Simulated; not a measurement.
What does this script print? It uses the Python package of the program (0.2.0).

Input file `sns.extxyz`:
```text
4
Lattice="2.074 -5.74 0.0 2.074 5.74 0.0 0.0 0.0 4.177" Properties=species:S:1:pos:R:3 pbc="T T T"
Sn    2.07400000   -4.36240000    1.04425000
Sn    2.07400000    4.36240000    3.13275000
S     2.07400000   -1.73348000    1.04425000
S     2.07400000    1.73348000    3.13275000
```

Script `pdos_sns.py`:
```python
'''Which atoms and shells make the states of SnS.'''

import warnings

import dft as az
import numpy as np

config = {
    'xc': 'LDA',
    'kmesh': (5, 5, 4),
    'extra_bands': 14,
}

warnings.simplefilter('ignore', az.DeckWarning)

xtal = az.Crystal.from_extxyz('sns.extxyz')

setup = xtal.calculation()
setup = setup.scf(lower_state_search='standard', self_checks='high').functional(config['xc'])
setup = setup.kpoints(*config['kmesh'], center='gamma')
setup = setup.mixing('anderson')
setup = setup.occupations(az.OccupationsMethod.FIXED)
setup = setup.scf(extra_bands=config['extra_bands'])
setup = setup.density_of_states(projected=True, energy_step=0.05)
def show(event):
    row = event['data']
    if event['event'] == 'scf_iter' and row.get('harris_foulkes_ev') is not None:
        print(f'  iteration {row["iter"]:3d}  Harris-Foulkes {row["harris_foulkes_ev"]:.5f} eV  residual {row["dr2_ev"]:.2e}')


result = setup.session().plan().execute(on_event=show)
r = result.report

dos = result.density_of_states()
energy = np.asarray(dos.energies_ev) - dos.fermi_ev
curves = {}
for site in result.projected_density_of_states().sites:
    for shell in site.shells:
        weight = sum(np.sum(curve.g_bin_mean_per_ev, axis=0) for curve in shell.curves)
        name = f'{site.species} {shell.label}'
        curves[name] = curves.get(name, 0) + weight

print('E-EF   ' + ' '.join(f'{name:>8s}' for name in curves))
for e in np.arange(-6, 6 + 0.1, 1.0):
    print(f'{e:5.1f}  ' + ' '.join(f'{np.interp(e, energy, g):8.3f}' for g in curves.values()))
```

```console
$ python pdos_sns.py
  iteration   1  Harris-Foulkes -13499.84017 eV  residual 6.27e-02
  iteration   2  Harris-Foulkes -13499.81992 eV  residual 4.36e-03
  iteration   3  Harris-Foulkes -13499.81833 eV  residual 8.37e-04
  iteration   4  Harris-Foulkes -13499.81806 eV  residual 5.27e-05
  iteration   5  Harris-Foulkes -13499.81805 eV  residual 1.31e-06
  iteration   6  Harris-Foulkes -13499.81805 eV  residual 2.27e-07
  iteration   7  Harris-Foulkes -13499.81805 eV  residual 4.22e-09
E-EF      Sn 5S    Sn 5P    Sn 4D     S 3S     S 3P
 -6.0     0.746    0.056    0.001    0.168    0.352
 -5.0     0.086    0.006    0.000    0.035    0.035
 -4.0     0.068    0.799    0.003    0.027    1.291
 -3.0     0.070    0.861    0.004    0.037    1.820
 -2.0     0.143    0.415    0.005    0.019    1.722
 -1.0     0.670    0.735    0.005    0.074    2.586
  0.0     0.003    0.001    0.000    0.000    0.005
  1.0     0.000    0.003    0.000    0.001    0.000
  2.0     0.123    1.892    0.002    0.190    0.541
  3.0     0.073    1.856    0.001    0.069    0.518
  4.0     0.063    1.831    0.001    0.040    0.731
  5.0     0.031    1.186    0.000    0.038    0.430
  6.0     0.004    0.741    0.000    0.017    0.278
```

What to keep in mind:
- The settings weren't tested for convergence.
- Along an axis with an odd division the mesh misses the point at one half; a gap read on a finite mesh is an upper bound on this functional's gap.
- Semilocal gaps usually lie well under measured ones.
- Under fixed occupations the level called the Fermi level is the highest filled one on the SCF mesh; off the mesh a filled band can lie a little above it.
- Of the deposited cell: it was measured well above room temperature.
- This is a high-temperature or high-pressure form, not the ambient phase.
- The crystal has a gap of about 0.96 eV on the mesh; bins of finite width blur the band edges.
- The starting cell is as deposited in a crystallographic database; the results hold for this polymorph, which needn't be the stable one.
- Curves are summed over the cell's atoms. Only shells that the potentials hold have channels, so projections don't add up to the total, least of all where a shell is missing (p of most metals); heights and places of peaks move with the mesh.
- The density of states is complete only as far up as bands were computed.
- Run time: 6.5 s on 1 thread of Arm Neoverse V1, on a shared host, peak memory 0.43 GiB.
